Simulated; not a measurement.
## FeBr₂ (P-3m1): one cell, several electronic states

**The experiment.**

From “Epitaxial monolayers of magnetic 2D semiconductor FeBr2 grown on Au(111)”, 2023, arxiv:2304.11972, for a bulk crystal of FeBr2: Néel temperature 14.2 K.

The calculation is set against this at the end.

Computed with an electronic-structure code (plane waves, PAW): PBE+U, U = 4.0 eV, J = 0.9 eV (Liechtenstein form) on Fe d, fully localised double counting, scalar-relativistic datasets, 420 eV, PAW set soft_2, 6×6×3 mesh, Gaussian smearing of 0.05 eV.

```yaml
crystal:
  lattice:
    - [3.77200, 0.00000, 0.00000]
    - [-1.88600, 3.26665, 0.00000]
    - [0.00000, 0.00000, 6.22300]
  atoms:
    - { symbol: Fe, position: [0.00000, 0.00000, 0.00000] }
    - { symbol: Br, position: [0.33333, 0.66667, 0.25000] }
    - { symbol: Br, position: [0.66667, 0.33333, 0.75000] }
```

The structure is that of a cell as deposited in COD, unrelaxed.

Cell and atoms stay fixed, and the cell was started in 11 ways, without spin–orbit coupling. The starts were built for 6 d electrons on Fe, a formal count that the converged states needn't keep. Starting moments of the plain starts: Fe1 4.00 μB (atoms counted from 1).

Energies count from the lowest free state found; constrained states (a lock kept on the moments, or spin off) can lie above or below free ones. A natural orbital (eigenvector of a shell's occupation matrix) is counted as filled above 0.75 (0.9 in a metal) and as partly filled from 0.35 up to that; ↑ and ↓ are the spin channels.

```tsv
state	reached from	ΔE (meV/atom)	gap (eV)	P (GPa)	cell spin moment (μB)	site spin moments (μB)	shell filling	Hubbard energy (eV/cell)	flags
1	natural orbitals of the symmetric run, filled by rank; random orbitals: random mixtures, one electron more (draw 7); from atoms, default search; 3 more	0.0	1.82	0.5	4.00	Fe 3.59; Br 0.10	Fe 5↑ 1↓, 6.33 e	0.45	–
2	random orbitals: pairs of harmonics, high spin (draw 3)	2.8	1.51	0.4	4.00	Fe 3.60; Br 0.10	Fe 5↑ 1↓, 6.32 e	0.48	–
3	random orbitals: single harmonics, high spin (draw 1)	15.5	1.94	0.5	4.00	Fe 3.60; Br 0.10	Fe 5↑ 1↓, 6.33 e	0.48	–
4	random orbitals: pairs of harmonics, lower spin (3+3 electrons) (draw 8)	92.2	2.90	-1.3	0.00	under 0.05	Fe 3↑ 3↓, 6.41 e	-0.49	occupations loosely converged
5	random orbitals: single harmonics, lower spin (4+2 electrons) (draw 4)	127.2	1.25	-0.8	2.00	Fe 1.94	Fe 4↑ 2↓, 6.42 e	-0.11	–
6	from atoms, symmetry kept, no search	170.5	metal	-0.2	4.00	Fe 3.58; Br 0.12	Fe 5↑ 0↓(+2 partly), 6.36 e	0.99	–
```

The lowest free state (state 1) has 6 d electrons in filled orbitals, 4 of them unpaired, the high-spin filling, a gap of 1.82 eV and a whole-number cell moment of 4 μB, as a collinear insulator must have. Its natural occupations are Fe1 spin up: 1.00 1.00 1.00 1.00 1.00; Fe1 spin down: 0.03 0.03 0.09 0.21 0.99. Since all bands are wholly filled or empty, the fractional occupations (0.09, 0.21) come from mixing of the shell with the neighbours' orbitals (covalency), not from partly filled bands.

State 2 lies 2.8 meV/atom higher, or 0.008 eV per cell. It has 6 d electrons in filled orbitals, 4 of them unpaired, the high-spin filling, a gap of 1.51 eV and a whole-number cell moment of 4 μB, as a collinear insulator must have; natural occupations Fe1 spin up: 1.00 1.00 1.00 1.00 1.00; Fe1 spin down: 0.02 0.03 0.13 0.17 0.99. Both fill the same number of orbitals in each spin, so they differ in which orbitals are filled. The Hubbard term of the energy is 0.45 eV per cell in state 1 and 0.48 eV in state 2. The two differ by 0.03 eV, within U times the program's tolerance on the occupations (0.01), so the energy difference isn't parted into terms.

State 4 lies 92.2 meV/atom higher, or 0.28 eV per cell. It has 6 filled d spin orbitals, 0 more of one spin than of the other, a gap of 2.90 eV, no net moment on any site and yet an absolute magnetisation of 1.7 μB: the two spins hold equal charge in differently shaped orbitals; natural occupations Fe1 spin up: 0.11 0.11 0.99 1.00 1.00; Fe1 spin down: 0.11 0.11 0.99 1.00 1.00. On Fe1, N↑ − N↓ is 0.00 in size in state 4 against 3.65 in state 1: with fewer parallel spins, state 4 lacks part of the exchange energy behind Hund's first rule. Its Hubbard energy is -0.49 eV per cell, against 0.45 eV in state 1. Of the difference of 0.28 eV per cell, the Hubbard term gives -0.94 eV and all other terms 1.22 eV, so the other terms decide the order against the Hubbard term. In the Liechtenstein form the double counting takes out a Hund's exchange of the size of J, which can exceed what the functional holds; that favours the lower spin, so the cost of lowering it is probably understated.

The run from atoms that was held to its symmetry (12 operations, no search for lower states) ended 170.5 meV/atom above the lowest state, which was reached only by runs with 4 or fewer. Yet state 3 keeps 12 operations too and lies only 15.5 meV/atom up, so symmetry accounts for no more than that. That run stuck in another solution, with electrons spread over several orbitals (λ = 0.57, 0.57), which U penalises.

With one Fe ion in the cell, Fe moments can't oppose each other.

In the lowest free state the fixed cell carries forces up to 0.43 eV/Å; relaxing would change energies and could change the order of close states.

Measured magnetic order: antiferromagnetic, with a Néel temperature of 14.2 K (quoted in “Epitaxial monolayers of magnetic 2D semiconductor FeBr2 grown on Au(111)”, 2023, arxiv:2304.11972). The lowest state here has parallel moments, the only order that a cell with one magnetic ion allows, so it isn't the measured ground state.

A still lower state can't be excluded. For metallic states the mesh is coarse, so energy differences carry some meV/atom. The value of U was drawn from a range and not derived for this compound; another value can change gaps, moments and the order of states. Gaps are Kohn–Sham gaps over the k-mesh alone and may be smaller between its points.

Timing: 11 timed runs behind this (inputs of 3 atoms) needed 4.5 to 88 s of wall time each (median 32 s), on 2 threads of Arm Neoverse V1. Launch command: `dft run input.yaml --threads 2 --pin off --max-ram 3072MiB --backend cpu --events-out ev --progress --plain --runs-dir out`. The hosts were shared with other jobs. The program was a development build.
